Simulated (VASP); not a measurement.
# GaAs: energy and pressure at two fixed cells, by functional and dispersion

GaAs, R3m (no. 160), 2 atoms in the cell.

The cell is changed on purpose: last atom moved by 0.05 Å along a1+a2+a3.

| Functional | Dispersion | Pressure on the cell in POSCAR.step2 (GPa) | Gap of the cell in POSCAR.step2 on the mesh (eV) | Time (s) |
|---|---|---|---|---|
| PBE, VDW_D = 12.0 | D2 | 0.0 | 0.35 | 11 |
| PBE, VDW_D = 20.0 | D2 | -0.7 | 0.35 | 12 |
| PBE, VDW_D = 28.0 | D2 | -1.0 | 0.35 | 12 |
| PBE, LTSSURF = False | TS | 2.5 | 0.35 | 22 |
| PBE, LTSSURF = True | TS | 2.5 | 0.35 | 24 |
| rVV10, CPARAM = 0.005 | in the functional | 5.0 | 0.14 | 52 |
| rVV10, CPARAM = 0.0093 | in the functional | 5.0 | 0.13 | 45 |
| rVV10, CPARAM = 0.015 | in the functional | 5.0 | 0.13 | 46 |

## Input of the first row

INCAR:
```
SYSTEM = GaAs
PREC = Accurate
ENCUT = 520
EDIFF = 1E-7
ISMEAR = 0
SIGMA = 0.02
LREAL = .False.
LASPH = .True.
GGA_COMPAT = .False.
ALGO = Normal
NELM = 150
ISIF = 2
LWAVE = .False.
LCHARG = .False.
GGA = PE
IVDW = 1
VDW_D = 12.0
NBANDS = 16
KPAR = 2
```

KPOINTS:
```
k-points
0
Gamma
  6 6 6
```

POSCAR.step1:
```
GaAs
1.0
    0.0000000000      2.8548404342      2.8548404342
    2.8548404342      0.0000000000      2.8548404342
    2.8548404342      2.8548404342      0.0000000000
As Ga
1 1
Direct
    0.7500000000      0.7500000000      0.7500000000
    0.0000000000      0.0000000000      0.0000000000
```

POSCAR.step2:
```
GaAs
1.0
    0.0000000000      2.8268500000      2.8268500000
    2.8268500000      0.0000000000      2.8268500000
    2.8268500000      2.8268500000      0.0000000000
As Ga
1 1
Direct
    0.7500000000      0.7500000000      0.7500000000
    0.0051059500      0.0051059500      0.0051059500
```

Commands (each step's output is kept before the next begins):
```
cat potpaw_PBE.64/As/POTCAR potpaw_PBE.64/Ga_d/POTCAR > POTCAR
cp POSCAR.step1 POSCAR
mpirun -np 2 vasp_std > vasp.out
rm WAVECAR CHG
cp POSCAR.step2 POSCAR
mpirun -np 2 vasp_std > vasp.out
```

Changes of the last row against the first:
```
(all steps)
- GGA = PE
- IVDW = 1
- VDW_D = 12.0
+ GGA = ML
+ LUSE_VDW = True
+ IVDW_NL = 2
+ BPARAM = 6.3
+ CPARAM = 0.015
```

VASP 6.6.1 took 11 s on 2 cores (Intel Xeon 6975P-C (Granite Rapids)), a shared host.
